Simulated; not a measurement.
## SCF log, CrF3

System: CrF3, an experimental structure (space group R-3c); the cell holds 8 atoms. The computed pressure is over 10 GPa in size, so the cell is far from the computed equilibrium volume (the chosen U may not suit it). Source: COD entry 2102655; it may be a high-temperature, high-pressure or metastable form.

These are results of a development build ahead of 0.2.0, DFT, PBE+U, PAW, plane waves, scalar-relativistic, not measurements.

The input:

```yaml
crystal:
  lattice:
    - [2.39300052, 1.3815995, 4.41233]
    - [-2.39300052, 1.3815995, 4.41233]
    - [0.0, -2.76319899, 4.41233]
  atoms:
    - { symbol: Cr, position: [0.5, 0.5, 0.5], spin: 3.0 }
    - { symbol: Cr, position: [0.0, 0.0, 0.0], spin: 3.0 }
    - { symbol: F, position: [0.3919, 0.1081, 0.75] }
    - { symbol: F, position: [0.75, 0.3919, 0.1081] }
    - { symbol: F, position: [0.1081, 0.75, 0.3919] }
    - { symbol: F, position: [0.6081, 0.8919, 0.25] }
    - { symbol: F, position: [0.25, 0.6081, 0.8919] }
    - { symbol: F, position: [0.8919, 0.25, 0.6081] }
magnetization:
  spin_polarized: true
hamiltonian:
  xc: pbe
  pseudopotentials: { kind: paw }
  hubbard: { sites: [{ species: Cr, l: d, u_eff: 3.7 }] }
basis:
  ecutwfc: 420
kpoints:
  mp_grid: { grid: [5, 5, 5] }
scf:
  occupations: { method: fermi_dirac, width: 0.03 }
  lower_state_search: standard
output:
  forces: true
  stress: true
```

Output (shortened):

```
Cr: projections on atomic orbitals take those of the free atom [Ne] 3s2 3p6 3d5 4s1, of charge +0.00 (hamiltonian.pseudopotentials.projection_atoms); the dataset's partial waves leave at most 7.0e-7 of an orbital's norm unspanned inside its sphere
F: projections on atomic orbitals take those of the free atom [He] 2s2 2p5, of charge +0.00 (hamiltonian.pseudopotentials.projection_atoms); the dataset's partial waves leave at most 1.6e-8 of an orbital's norm unspanned inside its sphere
the run goes by scf.lower_state_search standard: where its kind and settings allow, a search for a lower-energy state can add stability tests and further SCF calculations, which can take several times, in some runs tens of times, as long as the SCF (see the manual's entry of the key); [...]
Pseudopotentials: kind: paw
Pseudopotential: Cr, paw, valence charge 14, recommended cutoff 420 eV (normal), Cr.paw
Pseudopotential: F, paw, valence charge 7, recommended cutoff 420 eV (normal), F.paw
Functional definition: PBE
Crystal: 8 atoms, lattice volume = 87.527 Å³
Basis set: ecut = 420 eV, 1701 PW (Γ), exchange–correlation on 72×72×72 points (8 copies of the dense FFT grid, shifted against one another)
Bands: 46, of which v1, the nominal top of the filled ones, is band 35 counted from 1 (34 counted from 0)
Symmetry: 12 space group operations
Space group: R-3c (ITA 167), of the structure as read, at distance tolerance 4.4e-5 Å
Magnetic group: BNS 167.103 (UNI 1333), of the structure as read, at distance tolerance 4.4e-5 Å
k-points: 19 of 125
Non-local potential: Cr, projectors of the file, l = 0: 3, l = 1: 2, l = 2: 3, l = 3: 1
Non-local potential: F, projectors of the file, l = 0: 2, l = 1: 2, l = 2: 1
Initial density: superposition of atomic densities (chi_scale 0.1, normalization cell, long waves kept (reshape's long-wave potential 0.02 eV rms))
Starting moments: Σ|m| = 6 μB on 2 of 8 sites
Initial wavefunctions: pseudopotential atomic-orbital guess
Functional: x = pbe(κ = 0.804, μ = 0.2195149727645171), c = pbe(β = 0.06672455060314922)
SCF iter   1: F=—  HF=-11606.515910 eV  |F-HF|=—  |Δ(HF+E_count)|=         —  Δρ=1.18e-1 (↑1.18e-1 ↓7.38e-2)  dr2=2.80e1  dr2_m=7.43e-1  M=6.000 μB ∫|m|=7.250 μB  β_m=1.00  ethr=3.10e-3  ⟨swp⟩=6.7  Hψ=6642  notcnv=0
preconditioner: auto → Resta (q_TF=auto, 2.629 Å⁻¹)  ε∞=5.8  [insulator: Δε(μ)=0.394 eV  Ē_g=13.246 eV  σ=0.030 eV  W_gap=1.00  n_scr=26 (ndim 8)  ℏωp=29.2 eV  f_vac=0.053  D(μ)=0.01/eV (n_scr^D=0)  ε∞_Penn≈5.8]
spin=Collinear: Resta preconditioning applied to the charge; magnetization (m = ρ↑ − ρ↓) channel mixes plain (no charge-response kernel on spin).
SCF iter   2: F=—  HF=-11603.393455 eV  |F-HF|=—  |Δ(HF+E_count)|=    3.12e0  Δρ=3.12e-2 (↑3.12e-2 ↓1.85e-2)  dr2=6.98e-1  dr2_m=1.42e-1  M=6.000 μB ∫|m|=6.746 μB  β_m=0.30  ethr=3.10e-3  ⟨swp⟩=3.0  Hψ=3990  notcnv=0  defer=105
SCF iter   3: F=—  HF=-11604.538160 eV  |F-HF|=—  |Δ(HF+E_count)|=    1.14e0  Δρ=2.52e-2 (↑2.52e-2 ↓1.30e-2)  dr2=3.73e-1  dr2_m=1.09e-1  M=6.000 μB ∫|m|=6.622 μB  β_m=0.30  ethr=9.98e-4  ⟨swp⟩=2.4  Hψ=2526  notcnv=0  defer=121
SCF iter   4: F=—  HF=-11605.398241 eV  |F-HF|=—  |Δ(HF+E_count)|=   8.60e-1  Δρ=1.09e-2 (↑1.03e-2 ↓1.09e-2)  dr2=5.51e-2  dr2_m=5.90e-2  M=6.000 μB ∫|m|=6.543 μB  β_m=0.30  ethr=5.34e-4  ⟨swp⟩=3.0  Hψ=3412  notcnv=0  defer=121
SCF iter   5: F=—  HF=-11605.763154 eV  |F-HF|=—  |Δ(HF+E_count)|=   3.65e-1  Δρ=1.38e-2 (↑1.38e-2 ↓5.02e-3)  dr2=1.06e-1  dr2_m=5.77e-2  M=6.000 μB ∫|m|=6.436 μB  β_m=0.30  ethr=7.87e-5  ⟨swp⟩=2.1  Hψ=3446  notcnv=0  defer=139
SCF iter   6: F=—  HF=-11605.948409 eV  |F-HF|=—  |Δ(HF+E_count)|=   1.85e-1  Δρ=9.20e-3 (↑9.20e-3 ↓4.78e-3)  dr2=3.14e-2  dr2_m=3.56e-2  M=6.000 μB ∫|m|=6.390 μB  β_m=0.30  ethr=7.87e-5  ⟨swp⟩=2.1  Hψ=2694  notcnv=0  defer=139
SCF iter   7: F=—  HF=-11606.051619 eV  |F-HF|=—  |Δ(HF+E_count)|=   1.03e-1  Δρ=5.47e-3 (↑5.47e-3 ↓5.01e-3)  dr2=1.30e-3  dr2_m=2.17e-2  M=6.000 μB ∫|m|=6.356 μB  β_m=0.30  ethr=4.48e-5  ⟨swp⟩=2.0  Hψ=2840  notcnv=0  defer=139
SCF iter   8: F=—  HF=-11606.109653 eV  |F-HF|=—  |Δ(HF+E_count)|=   5.80e-2  Δρ=4.69e-3 (↑4.69e-3 ↓4.07e-3)  dr2=6.84e-4  dr2_m=1.53e-2  M=6.000 μB ∫|m|=6.323 μB  β_m=0.30  ethr=1.86e-6  ⟨swp⟩=2.0  Hψ=3230  notcnv=0  defer=139
[... 3 iterations left out ...]
SCF iter  12: F=—  HF=-11606.176775 eV  |F-HF|=—  |Δ(HF+E_count)|=   6.13e-3  Δρ=2.31e-3 (↑2.31e-3 ↓1.81e-3)  dr2=2.36e-4  dr2_m=3.40e-3  M=6.000 μB ∫|m|=6.245 μB  β_m=0.59  ethr=5.60e-8  ⟨swp⟩=2.0  Hψ=3025  notcnv=0  defer=139
SCF iter  13: F=—  HF=-11606.185784 eV  |F-HF|=—  |Δ(HF+E_count)|=   9.01e-3  Δρ=8.74e-4 (↑3.89e-4 ↓8.74e-4)  dr2=5.03e-4  dr2_m=1.43e-4  M=6.000 μB ∫|m|=6.204 μB  β_m=0.59  ethr=5.60e-8  ⟨swp⟩=3.0  Hψ=4040  notcnv=0  defer=139
SCF iter  14: F=—  HF=-11606.185820 eV  |F-HF|=—  |Δ(HF+E_count)|=   3.52e-5  Δρ=3.22e-4 (↑3.22e-4 ↓1.79e-4)  dr2=2.89e-5  dr2_m=4.06e-5  M=6.000 μB ∫|m|=6.197 μB  β_m=0.80  ethr=5.60e-8  ⟨swp⟩=2.3  Hψ=3573  notcnv=0  defer=139
SCF iter  15: F=—  HF=-11606.185941 eV  |F-HF|=—  |Δ(HF+E_count)|=   1.22e-4  Δρ=9.89e-5 (↑9.89e-5 ↓7.38e-5)  dr2=5.19e-6  dr2_m=2.67e-6  M=6.000 μB ∫|m|=6.195 μB  β_m=0.90  ethr=4.13e-8  ⟨swp⟩=2.3  Hψ=2610  notcnv=0  defer=139
SCF iter  16: F=—  HF=-11606.185967 eV  |F-HF|=—  |Δ(HF+E_count)|=   2.53e-5  Δρ=4.51e-5 (↑4.51e-5 ↓3.64e-5)  dr2=1.49e-6  dr2_m=4.34e-7  M=6.000 μB ∫|m|=6.194 μB  β_m=0.95  ethr=7.42e-9  ⟨swp⟩=2.0  Hψ=2937  notcnv=0  defer=139
SCF iter  17: F=—  HF=-11606.185971 eV  |F-HF|=—  |Δ(HF+E_count)|=   3.94e-6  Δρ=2.36e-5 (↑2.36e-5 ↓1.18e-5)  dr2=5.08e-7  dr2_m=7.54e-8  M=6.000 μB ∫|m|=6.194 μB  β_m=0.97  ethr=2.13e-9  ⟨swp⟩=2.0  Hψ=2937  notcnv=0  defer=139
SCF iter  18: F=-11606.185971 eV  HF=-11606.185971 eV  |F-HF|=1.89e-9  |Δ(HF+E_count)|=   4.79e-7  Δρ=2.78e-6 (↑1.76e-6 ↓2.78e-6)  dr2=4.60e-9  dr2_m=1.87e-9  M=6.000 μB ∫|m|=6.194 μB  ethr=1.43e-10  ⟨swp⟩=2.2  Hψ=6035  notcnv=0
SCF 1 converged in 18 iterations: F = -11606.185971 eV  dr2 = 4.60e-9
  greatest PAW one-centre occupation: 1.000 electrons in one spin orbital (limit 2), on the Cr atom at site 1 (counted from 0), in its partial waves of l = 0
Symmetry: 6 space group operations
k-points: 23 of 125
SCF iter   1: F=—  HF=-11606.523496 eV  |F-HF|=—  |Δ(HF+E_count)|=         —  Δρ=1.06e-1 (↑1.06e-1 ↓1.06e-1)  dr2=2.76e1  dr2_m=2.08e0  M=0.000 μB ∫|m|=6.915 μB  β_m=1.00  ethr=3.10e-3  ⟨swp⟩=6.5  Hψ=7805  notcnv=0  defer=21
preconditioner: auto → Resta (q_TF=auto, 2.629 Å⁻¹)  ε∞=5.9  [insulator: Δε(μ)=0.853 eV  Ē_g=13.162 eV  σ=0.030 eV  W_gap=1.00  n_scr=26 (ndim 8)  ℏωp=29.2 eV  f_vac=0.053  D(μ)=0.00/eV (n_scr^D=0)  ε∞_Penn≈5.9]
spin=Collinear: Resta preconditioning applied to the charge; magnetization (m = ρ↑ − ρ↓) channel mixes plain (no charge-response kernel on spin).
SCF iter   2: F=—  HF=-11603.366833 eV  |F-HF|=—  |Δ(HF+E_count)|=    3.16e0  Δρ=2.58e-2 (↑2.58e-2 ↓2.58e-2)  dr2=7.15e-1  dr2_m=1.21e-1  M=0.000 μB ∫|m|=6.487 μB  β_m=1.00  ethr=3.10e-3  ⟨swp⟩=3.0  Hψ=4760  notcnv=0  defer=166
SCF iter   3: F=—  HF=-11604.607702 eV  |F-HF|=—  |Δ(HF+E_count)|=    1.24e0  Δρ=1.70e-2 (↑1.70e-2 ↓1.70e-2)  dr2=3.88e-1  dr2_m=1.10e-2  M=0.000 μB ∫|m|=6.367 μB  β_m=1.00  ethr=1.02e-3  ⟨swp⟩=3.0  Hψ=4368  notcnv=0  defer=166
SCF iter   4: F=—  HF=-11605.471343 eV  |F-HF|=—  |Δ(HF+E_count)|=   8.64e-1  Δρ=6.69e-3 (↑6.69e-3 ↓6.69e-3)  dr2=6.76e-2  dr2_m=6.76e-4  M=0.000 μB ∫|m|=6.298 μB  β_m=0.30  ethr=5.55e-4  ⟨swp⟩=3.0  Hψ=4220  notcnv=0  defer=166
Mixer restart at iter 4: flushing history
spin-set hold released at iteration 4 (site moments contracting): the magnetisation degrees of freedom join the quasi-Newton model from the next iteration; the mixer history was flushed
SCF iter   5: F=—  HF=-11606.367575 eV  |F-HF|=—  |Δ(HF+E_count)|=         —  Δρ=6.53e-3 (↑6.53e-3 ↓6.53e-3)  dr2=2.27e-2  dr2_m=2.29e-2  M=0.000 μB ∫|m|=6.043 μB  β_m=1.00  ethr=9.65e-5  ⟨swp⟩=2.1  Hψ=2830  notcnv=0  defer=164
Mixer restart at iter 5: flushing history
[... 4 iterations left out ...]
SCF iter  10: F=—  HF=-11606.183945 eV  |F-HF|=—  |Δ(HF+E_count)|=    2.36e0  Δρ=8.42e-4 (↑8.42e-4 ↓8.42e-4)  dr2=4.35e-4  dr2_m=3.41e-4  M=0.000 μB ∫|m|=6.020 μB  β_m=0.63  ethr=7.14e-5  ⟨swp⟩=3.0  Hψ=3786  notcnv=0  defer=168
SCF iter  11: F=—  HF=-11606.184214 eV  |F-HF|=—  |Δ(HF+E_count)|=   2.69e-4  Δρ=3.72e-4 (↑3.72e-4 ↓3.72e-4)  dr2=1.72e-4  dr2_m=4.88e-5  M=0.000 μB ∫|m|=6.024 μB  β_m=0.69  ethr=6.21e-7  ⟨swp⟩=2.0  Hψ=4416  notcnv=0  defer=168
SCF iter  12: F=—  HF=-11606.184318 eV  |F-HF|=—  |Δ(HF+E_count)|=   1.04e-4  Δρ=2.04e-4 (↑2.04e-4 ↓2.04e-4)  dr2=4.53e-5  dr2_m=1.03e-5  M=0.000 μB ∫|m|=6.025 μB  β_m=0.73  ethr=2.46e-7  ⟨swp⟩=2.0  Hψ=3466  notcnv=0  defer=168
SCF iter  13: F=—  HF=-11606.184360 eV  |F-HF|=—  |Δ(HF+E_count)|=   4.12e-5  Δρ=7.63e-5 (↑7.63e-5 ↓7.63e-5)  dr2=6.62e-6  dr2_m=1.66e-6  M=0.000 μB ∫|m|=6.027 μB  β_m=0.87  ethr=6.47e-8  ⟨swp⟩=2.0  Hψ=3328  notcnv=0  defer=168
SCF iter  14: F=—  HF=-11606.184376 eV  |F-HF|=—  |Δ(HF+E_count)|=   1.67e-5  Δρ=4.09e-5 (↑4.08e-5 ↓4.09e-5)  dr2=1.57e-6  dr2_m=4.66e-7  M=0.000 μB ∫|m|=6.028 μB  β_m=0.93  ethr=9.45e-9  ⟨swp⟩=2.0  Hψ=3174  notcnv=0  defer=168
SCF iter  15: F=—  HF=-11606.184382 eV  |F-HF|=—  |Δ(HF+E_count)|=   5.24e-6  Δρ=8.94e-6 (↑8.93e-6 ↓8.94e-6)  dr2=8.99e-8  dr2_m=3.95e-8  M=0.000 μB ∫|m|=6.028 μB  β_m=0.97  ethr=1.43e-10  ⟨swp⟩=2.7  Hψ=7868  notcnv=0
SCF iter  16: F=-11606.184382 eV  HF=-11606.184382 eV  |F-HF|=8.71e-10  |Δ(HF+E_count)|=   1.91e-7  Δρ=2.12e-6 (↑2.12e-6 ↓2.12e-6)  dr2=1.09e-8  dr2_m=7.23e-10  M=0.000 μB ∫|m|=6.028 μB  ethr=1.28e-10  ⟨swp⟩=4.0  Hψ=5654  notcnv=0
SCF 2 converged in 16 iterations: F = -11606.184382 eV  dr2 = 1.09e-8
  greatest PAW one-centre occupation: 1.000 electrons in one spin orbital (limit 2), on the Cr atom at site 0 (counted from 0), in its partial waves of l = 0
an SCF from antiferromagnetic starting moments (-3.00, 3.00, 0.00, 0.00, 0.00, 0.00, 0.00, 0.00 Bohr magnetons, atom by atom) closed no lower than the state that the run had reached (+1.59 meV in free energy), which stands; [...]
Initial density: read from a saved state, or passed on in memory by an earlier SCF of this step, an earlier step, the calling program or the single point that the run made first
Starting moments: Σ|m| = 4.78 μB on 2 of 8 sites; this step starts from the density that it was given
iter 1 solved again at ethr=9.38e-7 eV; its pass at ethr=3.10e-3 eV (dr2=6.57e-4 eV) is discarded
SCF iter   1: F=—  HF=-11606.166898 eV  |F-HF|=—  |Δ(HF+E_count)|=         —  Δρ=4.94e-3 (↑4.94e-3 ↓4.94e-3)  dr2=5.27e-4  dr2_m=1.90e-2  M=0.000 μB ∫|m|=6.020 μB  β_m=0.30  ethr=9.38e-7  ⟨swp⟩=3.3  Hψ=12654  notcnv=0
preconditioner: auto → Resta (q_TF=auto, 2.629 Å⁻¹)  ε∞=4.8  [insulator: Δε(μ)=3.765 eV  Ē_g=15.025 eV  σ=0.030 eV  W_gap=1.00  n_scr=26 (ndim 8)  ℏωp=29.2 eV  f_vac=0.117  D(μ)=0.00/eV (n_scr^D=0)  ε∞_Penn≈4.8]
spin=Collinear: Resta preconditioning applied to the charge; magnetization (m = ρ↑ − ρ↓) channel mixes plain (no charge-response kernel on spin).
SCF iter   2: F=—  HF=-11606.174832 eV  |F-HF|=—  |Δ(HF+E_count)|=   7.93e-3  Δρ=3.59e-3 (↑3.59e-3 ↓3.59e-3)  dr2=2.76e-4  dr2_m=1.00e-2  M=0.000 μB ∫|m|=6.022 μB  β_m=0.65  ethr=7.53e-7  ⟨swp⟩=2.3  Hψ=3320  notcnv=0
SCF iter   3: F=—  HF=-11606.184120 eV  |F-HF|=—  |Δ(HF+E_count)|=   9.29e-3  Δρ=2.83e-4 (↑2.83e-4 ↓2.83e-4)  dr2=8.45e-5  dr2_m=2.14e-5  M=0.000 μB ∫|m|=6.028 μB  β_m=0.75  ethr=3.94e-7  ⟨swp⟩=2.0  Hψ=4232  notcnv=0
SCF iter   4: F=—  HF=-11606.184248 eV  |F-HF|=—  |Δ(HF+E_count)|=   1.28e-4  Δρ=1.83e-4 (↑1.83e-4 ↓1.83e-4)  dr2=3.41e-5  dr2_m=8.98e-6  M=0.000 μB ∫|m|=6.028 μB  β_m=0.87  ethr=1.21e-7  ⟨swp⟩=2.0  Hψ=3634  notcnv=0
SCF iter   5: F=—  HF=-11606.184339 eV  |F-HF|=—  |Δ(HF+E_count)|=   9.13e-5  Δρ=1.00e-4 (↑1.00e-4 ↓1.00e-4)  dr2=8.10e-6  dr2_m=2.74e-6  M=0.000 μB ∫|m|=6.028 μB  β_m=0.94  ethr=4.87e-8  ⟨swp⟩=2.0  Hψ=3450  notcnv=0
SCF iter   6: F=—  HF=-11606.184380 eV  |F-HF|=—  |Δ(HF+E_count)|=   4.12e-5  Δρ=4.25e-5 (↑4.25e-5 ↓4.25e-5)  dr2=2.23e-6  dr2_m=2.94e-7  M=0.000 μB ∫|m|=6.027 μB  β_m=0.77  ethr=1.16e-8  ⟨swp⟩=2.0  Hψ=3726  notcnv=0
iter 7 met the thresholds in force, and the SCF goes on: an eigenvalue changes by 0.36 meV, over its tolerance of 0.07 meV (output.eigenvalues, Limitations)
SCF iter   7: F=-11606.184382 eV  HF=-11606.184382 eV  |F-HF|=1.36e-8  |Δ(HF+E_count)|=   1.61e-6  Δρ=4.75e-6 (↑4.74e-6 ↓4.75e-6)  dr2=2.16e-8  dr2_m=8.11e-9  M=0.000 μB ∫|m|=6.027 μB  β_m=0.88  ethr=1.43e-10  ⟨swp⟩=3.3  Hψ=8657  notcnv=0
SCF iter   8: F=-11606.184382 eV  HF=-11606.184382 eV  |F-HF|=3.20e-10  |Δ(HF+E_count)|=   5.44e-8  Δρ=7.99e-7 (↑7.99e-7 ↓7.94e-7)  dr2=9.24e-10  dr2_m=2.27e-10  M=0.000 μB ∫|m|=6.028 μB  ethr=3.09e-11  ⟨swp⟩=1.1  Hψ=6032  notcnv=0
SCF 3 converged in 8 iterations: F = -11606.184382 eV  dr2 = 9.24e-10
Following another order of moments beside the converged state, stage 1: an SCF sets out from the point that it leads to. It is the close's own density with some sites' moments turned against the others'
Initial density: handed on by an earlier stage of this run
Initial wavefunctions: those handed on with the density
iter 1 solved again at ethr=6.83e-7 eV; its pass at ethr=3.10e-3 eV (dr2=4.78e-4 eV) is discarded
SCF iter   1: F=—  HF=-11606.166148 eV  |F-HF|=—  |Δ(HF+E_count)|=         —  Δρ=6.17e-3 (↑6.17e-3 ↓5.84e-3)  dr2=4.55e-4  dr2_m=2.84e-2  M=6.000 μB ∫|m|=6.155 μB  β_m=0.30  ethr=6.83e-7  ⟨swp⟩=2.4  Hψ=10592  notcnv=0
preconditioner: auto → Resta (q_TF=auto, 2.629 Å⁻¹)  ε∞=4.8  [insulator: Δε(μ)=2.992 eV  Ē_g=15.015 eV  σ=0.030 eV  W_gap=1.00  n_scr=26 (ndim 8)  ℏωp=29.2 eV  f_vac=0.117  D(μ)=0.00/eV (n_scr^D=0)  ε∞_Penn≈4.8]
spin=Collinear: Resta preconditioning applied to the charge; magnetization (m = ρ↑ − ρ↓) channel mixes plain (no charge-response kernel on spin).
SCF iter   2: F=—  HF=-11606.175073 eV  |F-HF|=—  |Δ(HF+E_count)|=   8.93e-3  Δρ=4.47e-3 (↑4.47e-3 ↓4.23e-3)  dr2=2.67e-4  dr2_m=1.49e-2  M=6.000 μB ∫|m|=6.163 μB  β_m=0.65  ethr=6.50e-7  ⟨swp⟩=2.0  Hψ=3358  notcnv=0
SCF iter   3: F=—  HF=-11606.185646 eV  |F-HF|=—  |Δ(HF+E_count)|=   1.06e-2  Δρ=3.77e-4 (↑3.77e-4 ↓2.64e-4)  dr2=1.87e-5  dr2_m=6.43e-5  M=6.000 μB ∫|m|=6.190 μB  β_m=0.82  ethr=3.81e-7  ⟨swp⟩=2.0  Hψ=4249  notcnv=0
SCF iter   4: F=—  HF=-11606.185878 eV  |F-HF|=—  |Δ(HF+E_count)|=   2.32e-4  Δρ=2.09e-4 (↑2.09e-4 ↓3.08e-5)  dr2=1.24e-5  dr2_m=9.42e-6  M=6.000 μB ∫|m|=6.193 μB  β_m=0.91  ethr=2.67e-8  ⟨swp⟩=2.0  Hψ=3726  notcnv=0
SCF iter   5: F=—  HF=-11606.185972 eV  |F-HF|=—  |Δ(HF+E_count)|=   9.42e-5  Δρ=1.53e-4 (↑1.53e-4 ↓1.14e-4)  dr2=3.57e-5  dr2_m=1.27e-6  M=6.000 μB ∫|m|=6.195 μB  β_m=0.78  ethr=1.76e-8  ⟨swp⟩=2.0  Hψ=3726  notcnv=0
SCF iter   6: F=—  HF=-11606.185968 eV  |F-HF|=—  |Δ(HF+E_count)|=   4.06e-6  Δρ=3.92e-5 (↑3.46e-5 ↓3.92e-5)  dr2=1.11e-6  dr2_m=6.00e-7  M=6.000 μB ∫|m|=6.195 μB  β_m=0.89  ethr=1.76e-8  ⟨swp⟩=2.0  Hψ=3634  notcnv=0
SCF iter   7: F=—  HF=-11606.185971 eV  |F-HF|=—  |Δ(HF+E_count)|=   2.72e-6  Δρ=1.87e-5 (↑1.87e-5 ↓1.35e-5)  dr2=2.36e-7  dr2_m=1.00e-7  M=6.000 μB ∫|m|=6.195 μB  β_m=0.80  ethr=1.58e-9  ⟨swp⟩=2.0  Hψ=3433  notcnv=0
SCF iter   8: F=-11606.185971 eV  HF=-11606.185971 eV  |F-HF|=3.97e-9  |Δ(HF+E_count)|=   2.69e-8  Δρ=3.06e-6 (↑2.34e-6 ↓3.06e-6)  dr2=1.43e-9  dr2_m=5.37e-9  M=6.000 μB ∫|m|=6.195 μB  ethr=1.43e-10  ⟨swp⟩=5.2  Hψ=7482  notcnv=0
SCF 4 converged in 8 iterations: F = -11606.185971 eV  dr2 = 1.43e-9
iteration 8: an SCF from this close's density, with some sites' moments turned against the others', reached a lower state, with a moment of 6.00 μB
a second SCF for antiferromagnetic moments (-2.39, 2.39, 0.00, 0.00, 0.00, 0.00, 0.00, 0.00 Bohr magnetons, atom by atom), from the run's density with moments reversed, closed no lower than the state that the run had reached (-0.00 meV in free energy), which stands
SCF converged after 18 iterations
Magnetization: 6.0000 μB (38.0000 up, 32.0000 down)
Absolute magnetization: 6.2081 μB (∫|ρ↑−ρ↓|, with the PAW one-centre terms)
Spin contamination: 0.0260 ħ² per cell (⟨S²⟩ above its minimum at these occupations)
Per-site moments (μB) at R_I (Å): [(2.3940, 0.7812), (2.3940, 0.7812), (0.0123, 0.7812), (0.0123, 0.7812), (0.0123, 0.7812), (0.0123, 0.7812), (0.0123, 0.7812), (0.0123, 0.7812)]
Free energy (F): -11606.185971 eV
Harris-Foulkes:  -11606.185971 eV  (|F-HF|=1.89e-9)
Internal energy: -11606.185971 eV  (E = F + TS)
E sigma→0 (E₀):  -11606.185971 eV
Fermi energy:    6.761092 eV
--- Per-component energies (eV) ---
  E_band       = -829.532123
  E_kinetic    = 1917.612564
  E_local      = -7181.879973  (includes V_loc(G=0)·N_el)
  E_nonlocal   = 600.955229
  E_hartree    = 2838.188612
  E_xc         = -753.856526
  E_vxc        = -964.168575  (∫ρ·V_xc dr)
  E_hubbard    = 3.605924  (on-site DFT+U / exact-exchange correction)
  E_vhub       = -7.803025  (the Hubbard potential's part of the band-sum identity)
  E_paw        = -3593.330101  (= ΣΔE_a)
  E_vpaw       = -870.634891  (= ΣTr[D̂ρ^β])
  E_aug_tail   = 0.014049  (compensation charges beyond the density's cutoff)
  E_ewald      = -5437.495748
  E_smearing   = -0.000000  (= −TS)
  E_closure    = -0.000000  (closes the sum)
  Σ components = -11606.185971   (vs F -11606.185971, Δ=0.00e0)
--- Forces (eV/Å), atoms counted from 1 ---
  atom   1  Cr    -0.00000000     0.00000000     0.00000000
  atom   2  Cr    -0.00000000     0.00000000    -0.00000000
  atom   3  F      0.40056954     0.00000000     0.00000000
  atom   4  F     -0.20028477     0.34690340    -0.00000000
  atom   5  F     -0.20028477    -0.34690340     0.00000000
  atom   6  F     -0.40056954    -0.00000000     0.00000000
  atom   7  F      0.20028477    -0.34690340     0.00000000
  atom   8  F      0.20028477     0.34690340    -0.00000000
  max |Σ_I F_I| component: 1.11e-16 eV/Å
--- Stress (GPa, compression-positive) ---
       12.349149       0.000000       0.000000
       -0.000000      12.349149      -0.000000
       -0.000000      -0.000000      12.137363
  P = ⅓ Tr σ = 12.2786 GPa (122.786 kbar)
```

Among 14 converged runs of this cell from various starts and settings, this end is among the lowest found: 2 states are too close in energy to tell apart.

A static U favours moments and orbital order; the result depends on U and need not be the measured state.

The run took 19 s on 2 threads of Intel(R) Xeon(R) 6975P-C (shared host), peak memory 0.66 GiB.
